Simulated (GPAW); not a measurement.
The system is GaSe.

```
Se Ga
1.0
     3.74200    0.00000    0.00000
    -1.87100    3.24067    0.00000
     0.00000    0.00000   15.91900
Se Ga
4 4
Direct
  0.66667 0.33333 0.40000
  0.33333 0.66667 0.90000
  0.66667 0.33333 0.10000
  0.33333 0.66667 0.60000
  0.66667 0.33333 0.82300
  0.33333 0.66667 0.32300
  0.66667 0.33333 0.67700
  0.33333 0.66667 0.17700
```

Base run:

| Property | Result |
| --- | --- |
| Program | GPAW 26.7.0 |
| Functional | PBEsol |
| Potentials or basis | PAW data sets generated in the run's folder for this functional |
| Cutoff | 600 eV |
| Basis | pw |
| k mesh | 7 × 7 × 2 |
| Occupations | fermi-dirac, width 0.05 eV |
| Spin | no spin polarisation |

Its results: band gap on the k mesh 1.14 eV, direct; pressure 0.7 GPa; largest force 1.264 eV/Å.

**Question.** The run is repeated on the same cell with these changes: functional from PBEsol to PBE; potentials or basis from PAW data sets generated in the run's folder for this functional to GPAW PAW data sets (gpaw-data 1.2.1). What comes out?

**Answer.** Band gap on the k mesh 1.24 eV, direct; pressure 3.6 GPa; largest force 1.269 eV/Å.

Caveats: this functional lacks dispersion, which binds the layers, so the pressure and a relaxed spacing across them are unreliable; forces of over 1 eV/Å show positions far from the minimum, so gaps and moduli don't describe the material at rest.

Wall times with 8 atoms in the input: PBEsol band structure, 7.1 min; PBE band structure, 7.1 min. They ran on one thread of Arm Neoverse V2. Each time covers all that its run computed. The hosts were shared, so the times are rough.
